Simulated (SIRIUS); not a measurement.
# SnSb (Fm-3m) in SIRIUS: reference runs

How does SnSb come out in PBE? The cell is run as given.

Everything below comes from runs of SIRIUS 7.10.0. Logs are shortened: lines on timing, memory, paths and dates and some standing lists are left out, and cuts for length are marked. The log counts tension as positive stress, the text compression.

**1. The crystal as given**

The structure is cubic, space group Fm-3m (No. 225). The conventional cell has a = 6.130 Å, b = 6.130 Å, c = 6.130 Å, α = 90.00°, β = 90.00°, γ = 90.00°. Around Sb (site symmetry m-3m) lie 6 Sn at 3.06 Å. Sn (site symmetry m-3m) is surrounded by 6 Sb at 3.06 Å.

Measurements of this composition are mostly on another form, of space group No. 166.

**2. Single point, PBE**

Contents of sirius.json:

```json
{
  "control": {
    "processing_unit": "cpu",
    "verbosity": 2,
    "num_bands_to_print": 23,
    "print_forces": true,
    "print_stress": true
  },
  "parameters": {
    "electronic_structure_method": "pseudopotential",
    "xc_functionals": ["XC_GGA_X_PBE", "XC_GGA_C_PBE"],
    "gk_cutoff": 9.0,
    "pw_cutoff": 18.0,
    "ngridk": [8, 8, 8],
    "shiftk": [0, 0, 0],
    "smearing": "fermi_dirac",
    "smearing_width": 0.0018374661,
    "num_bands": 23,
    "num_mag_dims": 0,
    "num_dft_iter": 100,
    "energy_tol": 1e-08,
    "density_tol": 1e-06
  },
  "iterative_solver": {
    "type": "davidson",
    "min_tolerance": 1e-10
  },
  "mixer": {
    "type": "anderson",
    "beta": 0.7,
    "max_history": 8
  },
  "settings": {
    "tol_ne": 1e-10
  },
  "unit_cell": {
    "lattice_vectors": [
      [0.0, 5.792010571978, 5.792010571978],
      [5.792010571978, 0.0, 5.792010571978],
      [5.792010571978, 5.792010571978, 0.0]
    ],
    "atom_coordinate_units": "lattice",
    "atom_types": ["Sb", "Sn"],
    "atom_files": {
      "Sb": "Sb.json",
      "Sn": "Sn.json"
    },
    "atoms": {
      "Sb": [
        [0.5, 0.5, 0.5]
      ],
      "Sn": [
        [0.0, 0.0, 0.0]
      ]
    }
  }
}
```

Potentials or basis: PseudoDojo 0.4.1 PBE standard (scalar relativistic).

Run with:

```bash
upf_to_json Sb.upf
upf_to_json Sn.upf
OMP_NUM_THREADS=1 sirius.scf --input=sirius.json --output=out.json --task=0
```

Standard output:

```text
[info] SIRIUS version : 7.10.0
[info] number of MPI ranks           : 1
[info] MPI grid                      : 1 1
[info] maximum number of OMP threads : 1
[fft] FFT context for density and potential
[fft] =====================================
[fft]   comm size                             : 1
[fft]   plane wave cutoff                     : 18
[fft]   grid size                             : 50 50 50   total : 125000
[fft]   grid limits                           : -24 25   -24 25   -24 25
[fft]   number of G-vectors within the cutoff : 19211
[fft]   local number of G-vectors             : 19211
[fft]   number of G-shells                    : 1024
[fft] FFT context for coarse grid
[fft] =====================================
[fft]   comm size                             : 1
[fft]   plane wave cutoff                     : 18
[fft]   grid size                             : 50 50 50   total : 125000
[fft]   grid limits                           : -24 25   -24 25   -24 25
[fft]   number of G-vectors within the cutoff : 19211
[fft]   local number of G-vectors             : 19211
[fft]   number of G-shells                    : 1024
[unit cell] lattice vectors
[unit cell]   a1 :       0.0000000000      5.7920105720      5.7920105720
[unit cell]   a2 :       5.7920105720      0.0000000000      5.7920105720
[unit cell]   a3 :       5.7920105720      5.7920105720      0.0000000000
[unit cell] reciprocal lattice vectors
[unit cell]   b1 :      -0.5424010565      0.5424010565      0.5424010565
[unit cell]   b2 :       0.5424010565     -0.5424010565      0.5424010565
[unit cell]   b3 :       0.5424010565      0.5424010565     -0.5424010565
[unit cell] unit cell volume :       388.61363415 [a.u.^3]
[unit cell] 1/sqrt(omega)    :         0.05072721
[unit cell] MT volume        :         0.00000000 ( 0.00%)
[unit cell] IT volume        :       388.61363415 (100.00%)
[unit cell] number of atom types : 2
[unit cell] type id : 0 symbol : Sb mt_radius :  14.330000 num_atoms : 1
[unit cell] type id : 1 symbol : Sn mt_radius :  16.270000 num_atoms : 1
[unit cell] total number of atoms : 2
[unit cell] number of symmetry classes : 2
[unit cell] number of PAW atoms : 0
[unit cell] atom id  type id  class id             position                      vector_field
[unit cell] ------------------------------------------------------------------------------------------
[unit cell]      0        0        0      0.50000   0.50000   0.50000      0.00000   0.00000   0.00000
[unit cell]      1        1        1      0.00000   0.00000   0.00000      0.00000   0.00000   0.00000
[unit cell] atom id         position (Cartesian, a.u.)
[unit cell] ---------------------------------------------
[unit cell]      0       5.792011    5.792011    5.792011
[unit cell]      1       0.000000    0.000000    0.000000
[unit cell] class id : 0 atom id : 0
[unit cell] class id : 1 atom id : 1
[unit cell] minimum bond length:     5.792011
[unit cell] total number of pseudo wave-functions: 18
[sym] space group number   : 225
[sym] international symbol : Fm-3m
[sym] Hall symbol          : -F 4 2 3
[sym] space group transformation matrix :
[sym]   0.0000  0.5000  0.5000
[sym]   0.5000  0.0000  0.5000
[sym]   0.5000  0.5000  0.0000
[sym] space group origin shift :
[sym]   0.0000  0.0000 -0.0000
[sym] number of space group operations  : 48
[sym] number of magnetic group operations : 48
[sym] metric tensor error: 0.0000e+00
[sym] rotation matrix error: 3.3307e-16
[sym] symmetry operations
[... list of symmetry operations ...]
[atom type] label          : Sb
[atom type] --------------------------------------------------------------------------------
[atom type] symbol         : Sb
[atom type] name           :
[atom type] zn             : 15
[atom type] mass           : 0
[atom type] mt_radius      : 14.33
[... 208 lines left out ...]
[diagonalize] iterative solver tolerance (occupied, empty): 5.6454e-06 5.6454e-06
[... 83 lines left out ...]
[find] Free energy (E-TS)             :    -169.76193366 (Ha),    -339.52386731 (Ry)
[find] band gap (eV)                  :       0.00000000
[find] Efermi                         :       0.38141521
[find] iteration : 13, RMS : 1.313069549849e-08, energy difference : -8.109282134683e-10
[find] Hartree energy of density residual : 6.054749418830e-14
[find] | SCF iteration  14 out of 100|
[diagonalize] iterative solver tolerance (occupied, empty): 3.04537e-10 3.04537e-10
[diagonalize] average number of iterations: 1.96552
[find] Total energy                   :    -169.76175105 (Ha),    -339.52350210 (Ry)
[find] Free energy (E-TS)             :    -169.76193366 (Ha),    -339.52386731 (Ry)
[find] band gap (eV)                  :       0.00000000
[find] Efermi                         :       0.38141521
[find] iteration : 14, RMS : 1.233143311975e-08, energy difference : -1.959961082321e-10
[find] Hartree energy of density residual : 5.900066803830e-14
[find] bands are converged : true
[find] iterative solver converged : false
[find] +------------------------------+
[find] | SCF iteration  15 out of 100|
[find] +------------------------------+
[diagonalize] iterative solver tolerance (occupied, empty): 1.52269e-10 1.52269e-10
[diagonalize] average number of iterations: 2.31034
[diagonalize] Lowest band energies
[diagonalize] ik:    0   -0.676825   -0.676825   -0.676467   -0.676467   -0.676467   -0.403823   -0.403823   -0.403529   -0.403529   -0.403529   -0.046923    0.295401    0.355263    0.355263    0.355263    0.553184    0.553184    0.553184    0.583813    0.583813    0.583813    0.648495    0.677573
[diagonalize] ik:    1   -0.676812   -0.676812   -0.676458   -0.676449   -0.676449   -0.403888   -0.403888   -0.403523   -0.403489   -0.403489   -0.040476    0.251581    0.356128    0.356128    0.384909    0.523160    0.523160    0.530375    0.579360    0.596921    0.596921    0.695857    0.718970
[diagonalize] ik:    2   -0.676784   -0.676784   -0.676437   -0.676403   -0.676403   -0.404059   -0.404059   -0.403510   -0.403378   -0.403378   -0.021431    0.185572    0.360116    0.360116    0.410186    0.475856    0.475856    0.492671    0.602891    0.633679    0.633679    0.792604    0.801082
[diagonalize] ik:    3   -0.676759   -0.676759   -0.676416   -0.676353   -0.676353   -0.404236   -0.404236   -0.403500   -0.403262   -0.403262    0.008481    0.124081    0.369116    0.369116    0.421991    0.436581    0.436581    0.460814    0.661741    0.690598    0.690598    0.808035    0.824607
[diagonalize] ik:    4   -0.676750   -0.676750   -0.676408   -0.676331   -0.676331   -0.404311   -0.404311   -0.403496   -0.403213   -0.403213    0.033447    0.088140    0.377196    0.377196    0.417884    0.417884    0.430666    0.443484    0.730332    0.754495    0.758968    0.758968    0.770693
[diagonalize] ...
[diagonalize] ik:   24   -0.676825   -0.676736   -0.676482   -0.676308   -0.676283   -0.404648   -0.403805   -0.403609   -0.403160   -0.403087    0.030685    0.152361    0.252883    0.268172    0.340257    0.520513    0.531185    0.625212    0.626912    0.740575    0.771304    0.777769    0.808017
[diagonalize] ik:   25   -0.676829   -0.676721   -0.676435   -0.676336   -0.676268   -0.404580   -0.403955   -0.403502   -0.403243   -0.403043    0.052657    0.125555    0.230237    0.259976    0.374975    0.489538    0.561228    0.624109    0.645348    0.672604    0.793347    0.807921    0.822431
[diagonalize] ik:   26   -0.676816   -0.676721   -0.676386   -0.676377   -0.676285   -0.404471   -0.404071   -0.403378   -0.403354   -0.403091    0.047911    0.120269    0.236214    0.276034    0.407847    0.447664    0.588158    0.600138    0.638134    0.655225    0.742400    0.794041    0.808201
[diagonalize] ik:   27   -0.676854   -0.676723   -0.676490   -0.676292   -0.676252   -0.404742   -0.403761   -0.403631   -0.403115   -0.402997    0.052897    0.150877    0.203785    0.259751    0.331666    0.512659    0.553372    0.645491    0.688395    0.721176    0.807347    0.813176    0.828394
[diagonalize] ik:   28   -0.676837   -0.676715   -0.676389   -0.676389   -0.676252   -0.404550   -0.403991   -0.403384   -0.403384   -0.402997    0.060219    0.128118    0.227723    0.227723    0.419873    0.449027    0.594026    0.594026    0.673254    0.673254    0.807740    0.836490    0.848424
[find] Charges and magnetic moments
[find] --------------------------------------------------------------------------------
[find] total charge          : 29.000000
[find] Energy
[find] --------------------------------------------------------------------------------
[find] valence_eval_sum               :      -8.93743884
[find] <rho|V^{XC}>                   :     -26.46609611
[find] <rho|E^{XC}>                   :     -44.79331711
[find] <mag|B^{XC}>                   :       0.00000000
[find] <rho|V^{H}>                    :      78.85551018
[find] one-electron contribution      :     -61.32685290 (Ha),    -122.65370580 (Ry)
[find] hartree contribution           :      39.42775509
[find] xc contribution                :     -44.79331711
[find] ewald contribution             :    -103.06933642
[find] PAW contribution               :       0.00000000
[find] smearing (-TS)                 :      -0.00018261
[find] SCF correction                 :       0.00000029
[find] Total energy                   :    -169.76175105 (Ha),    -339.52350210 (Ry)
[find] Free energy (E-TS)             :    -169.76193366 (Ha),    -339.52386731 (Ry)
[find] band gap (eV)                  :       0.00000000
[find] Efermi                         :       0.38141522
[find] iteration : 15, RMS : 6.803330431420e-09, energy difference : -1.768967194948e-10
[find] Hartree energy of density residual : 1.836572322566e-14
[find] bands are converged : true
[find] iterative solver converged : true
[find] converged after 16 SCF iterations!
[find] Charges and magnetic moments
[find] --------------------------------------------------------------------------------
[find] total charge          : 29.000000
[find] Energy
[find] --------------------------------------------------------------------------------
[find] valence_eval_sum               :      -8.93743884
[find] <rho|V^{XC}>                   :     -26.46609611
[find] <rho|E^{XC}>                   :     -44.79331711
[find] <mag|B^{XC}>                   :       0.00000000
[find] <rho|V^{H}>                    :      78.85551018
[find] one-electron contribution      :     -61.32685290 (Ha),    -122.65370580 (Ry)
[find] hartree contribution           :      39.42775509
[find] xc contribution                :     -44.79331711
[find] ewald contribution             :    -103.06933642
[find] PAW contribution               :       0.00000000
[find] smearing (-TS)                 :      -0.00018261
[find] SCF correction                 :       0.00000029
[find] Total energy                   :    -169.76175105 (Ha),    -339.52350210 (Ry)
[find] Free energy (E-TS)             :    -169.76193366 (Ha),    -339.52386731 (Ry)
[find] band gap (eV)                  :       0.00000000
[find] Efermi                         :       0.38141522
[ground_state] === stress tensor components [kbar] ===
[ground_state] === stress_kin ===
[ground_state] -50586.267146   -0.000000   -0.000000
[ground_state]    -0.000000-50586.267146    0.000000
[ground_state]    -0.000000    0.000000-50586.267146
[ground_state] === stress_har ===
[ground_state] -9949.937845   -0.000000    0.000000
[ground_state]    -0.000000-9949.937845    0.000000
[ground_state]     0.000000    0.000000-9949.937845
[ground_state] === stress_ewald ===
[ground_state] 26010.445912    0.000000    0.000000
[ground_state]     0.00000026010.445912   -0.000000
[ground_state]     0.000000   -0.00000026010.445912
[ground_state] === stress_vloc ===
[ground_state]  2397.011235    0.000000   -0.000000
[ground_state]     0.000000 2397.011235   -0.000000
[ground_state]    -0.000000   -0.000000 2397.011235
[ground_state] === stress_xc ===
[ground_state] -13501.455194   -0.000000    0.000000
[ground_state]    -0.000000-13501.455194    0.000000
[ground_state]     0.000000    0.000000-13501.455194
[ground_state] === stress_core ===
[ground_state] 20477.217825    0.000000   -0.000000
[ground_state]     0.00000020477.217825   -0.000000
[ground_state]    -0.000000   -0.00000020477.217825
[ground_state] === stress_nonloc ===
[ground_state] 25137.014297    0.000000    0.000000
[ground_state]     0.00000025137.014297   -0.000000
[ground_state]     0.000000   -0.00000025137.014297
[ground_state] === stress_us_nl ===
[ground_state] 25137.014297    0.000000    0.000000
[ground_state]     0.00000025137.014297   -0.000000
[ground_state]     0.000000   -0.00000025137.014297
[ground_state] === stress_total ===
[ground_state]   -15.970916   -0.000000   -0.000000
[ground_state]    -0.000000  -15.970916    0.000000
[ground_state]    -0.000000    0.000000  -15.970916
[ground_state] ==== total Forces in Ha/bohr =====
[ground_state] atom:    0, force:       0.0000000      0.0000000      0.0000000
[ground_state] atom:    1, force:       0.0000000      0.0000000      0.0000000
[ground_state] ==== ultrasoft contribution from Qij =====
[ground_state] atom:    0, force:       0.0000000      0.0000000      0.0000000
[ground_state] atom:    1, force:       0.0000000      0.0000000      0.0000000
[ground_state] ==== non-local contribution from Beta-projector =====
[ground_state] atom:    0, force:       0.0000000      0.0000000      0.0000000
[ground_state] atom:    1, force:       0.0000000      0.0000000      0.0000000
[ground_state] ==== contribution from local potential =====
[ground_state] atom:    0, force:       0.0000000      0.0000000      0.0000000
[ground_state] atom:    1, force:       0.0000000      0.0000000      0.0000000
[ground_state] ==== contribution from core density =====
[ground_state] atom:    0, force:       0.0000000      0.0000000      0.0000000
[ground_state] atom:    1, force:       0.0000000      0.0000000      0.0000000
[ground_state] ==== Ewald forces from ions =====
[ground_state] atom:    0, force:       0.0000000      0.0000000      0.0000000
[ground_state] atom:    1, force:       0.0000000      0.0000000      0.0000000
[~DFT_ground_state] local op. applied: 22367
[~DFT_ground_state] evp. work count: 3683.48
[~DFT_ground_state] number of iterative solver steps: 1609
```

Run time: 100 s. Hardware: 1 thread of Arm Neoverse V1, shared host; peak memory 0.49 GiB.

Results:

```
Free energy            : -4619.4575 eV
Pressure               : 1.6 GPa
Band gap on the k mesh : none (metal or under the smearing width)
```

Spin-orbit coupling is left out, which matters for the levels of Sb.
